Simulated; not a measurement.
## Al$_{2}$O$_{3}$: dependence on the functional

Method: plane-wave DFT with PAW. The atoms stay where they are, in a cell that isn't relaxed at these levels; pressure is positive in compression.

```xyz
5
Lattice="1.5008 0.8665 5.7667 -1.5008 0.8665 5.7667 0.0000 -1.7330 5.7667" Properties=species:S:1:pos:R:3 pbc="T T T"
Al    0.0000    0.0000   13.9623
Al    0.0000    0.0000    5.3066
O     0.0000    0.0000   16.8128
O     0.0000    0.0000    7.2293
O     0.0000    0.0000    3.3475
```

The occupation rule is Gaussian smearing, 0.02 eV. The spin treatment is unpolarised.

| functional | mesh | cutoff (eV) | gap on mesh (eV) | P (GPa) | largest force (eV/Å) |
| --- | --- | --- | --- | --- | --- |
| LDA | 12×12×12 | 420 | 4.22 | -3.9 | 0.019 |
| r2SCAN | 12×12×12 | 500 | 5.09 | 0.7 | 0.023 |

(1) What do the runs give for PBE, PBEsol?

## Answers

(1) They give:

| functional | mesh | cutoff (eV) | gap on mesh (eV) | P (GPa) | largest force (eV/Å) |
| --- | --- | --- | --- | --- | --- |
| PBE | 12×12×12 | 420 | 4.30 | 7.7 | 0.078 |
| PBEsol | 12×12×12 | 420 | 4.17 | 2.5 | 0.061 |

This form isn't the usual stable structure of the compound.

Cost: 4 runs of about 0.87 core-minutes in all, on Oxide Virtual Turin-like Processor (Zen 5) (shared hosts).